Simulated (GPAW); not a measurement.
Input of a GPAW 26.7.0 run:

File run.py:

```python
import numpy as np
from ase import Atoms
from ase.dft.bandgap import bandgap
from ase.io import write
from ase.units import GPa
from gpaw import GPAW, PW, setup_paths
from gpaw.spinorbit import soc_eigenstates

setup_paths.insert(0, '.')

atoms = Atoms(['Rh', 'Al'],
              cell=[[2.97732247, 0.0, 0.0],
                    [0.0, 2.97732247, 0.0],
                    [0.0, 0.0, 2.97732247]],
              scaled_positions=[[0.5, 0.5, 0.5],
                                [0.0, 0.0, 0.0]],
              pbc=True)

calc = GPAW(mode=PW(600),
            xc='PBEsol',
            kpts={'size': (9, 9, 9), 'gamma': True},
            occupations={'name': 'fermi-dirac', 'width': 0.05},
            nbands=19,
            convergence={'density': 1e-05, 'energy': 1e-05},
            maxiter=150,
            txt='gpaw.txt')
atoms.calc = calc
energy = atoms.get_potential_energy()
forces = atoms.get_forces()
stress = atoms.get_stress()
calc.write('gs.gpw')
write('result.traj', atoms)
print(f'Energy: {energy:.6f} eV')
print('Forces (eV/A):')
print(forces.round(4))
print('Stress (GPa):', (stress / GPa).round(3))
print('Fermi level:', round(calc.get_fermi_level(), 4), 'eV')
print(f'Gap: {bandgap(calc)[0]:.4f} eV, direct: {bandgap(calc, direct=True)[0]:.4f} eV')

path = atoms.cell.bandpath('GXMGRX,MR', npoints=80, eps=1e-4)
bs_calc = calc.fixed_density(kpts=path, symmetry='off', nbands=28,
                             convergence={'bands': 'CBM+6.0', 'eigenstates': 1e-6}, txt='bands.txt')
bs = bs_calc.band_structure()
bs.write('bs.json')
print(f'Gap on the path: {bandgap(bs_calc)[0]:.4f} eV')

soc = soc_eigenstates(bs_calc, theta=0, phi=0)
np.savetxt('soc_bands.dat', soc.eigenvalues(), fmt='%.4f')
mesh = soc_eigenstates('gs.gpw', theta=0, phi=0)
np.savetxt('soc_mesh.dat', mesh.eigenvalues(), fmt='%.4f')
print('Fermi level with spin-orbit coupling:', round(mesh.fermi_level, 4), 'eV')
```

Potentials or basis: PAW data sets generated in the run's folder for this functional, pw.

The run is started by

```bash
$ gpaw-setup -f PBEsol Al Rh
$ OMP_NUM_THREADS=1 python run.py
```

Question: Estimate the pressure.

Answer: 0.7 GPa.

Question: Estimate the band gap along the path.

Answer: None (metal or under the smearing width).

Levels at the corners of the path, in eV from the Fermi level:
| point | band 16 | band 17 | band 18 | band 19 | band 20 | band 21 |
| --- | --- | --- | --- | --- | --- | --- |
| Γ | -1.69 | -1.44 | -1.44 | 4.90 | 4.90 | 5.21 |
| X | -3.05 | -1.39 | -1.39 | 0.36 | 0.36 | 6.72 |
| M | -2.59 | -2.35 | -2.35 | -0.48 | -0.48 | 3.53 |
| Γ | -1.69 | -1.44 | -1.44 | 4.90 | 4.90 | 5.21 |
| R | -0.40 | 1.81 | 1.81 | 2.52 | 2.52 | 3.09 |
| X | -3.05 | -1.39 | -1.39 | 0.36 | 0.36 | 6.72 |
| M | -2.59 | -2.35 | -2.35 | -0.48 | -0.48 | 3.53 |
| R | -0.40 | 1.81 | 1.81 | 2.52 | 2.52 | 3.09 |

Caveat: spin-orbit coupling was added after a scalar SCF, so levels and gaps hold it while energy, forces, pressure and moments don't; this program's spin-orbit splittings come out too wide for heavy elements.

The PBEsol band structure behind this (2 atoms in its input) took 26 s on one thread of Arm Neoverse V2. The host was shared, so the time is rough.
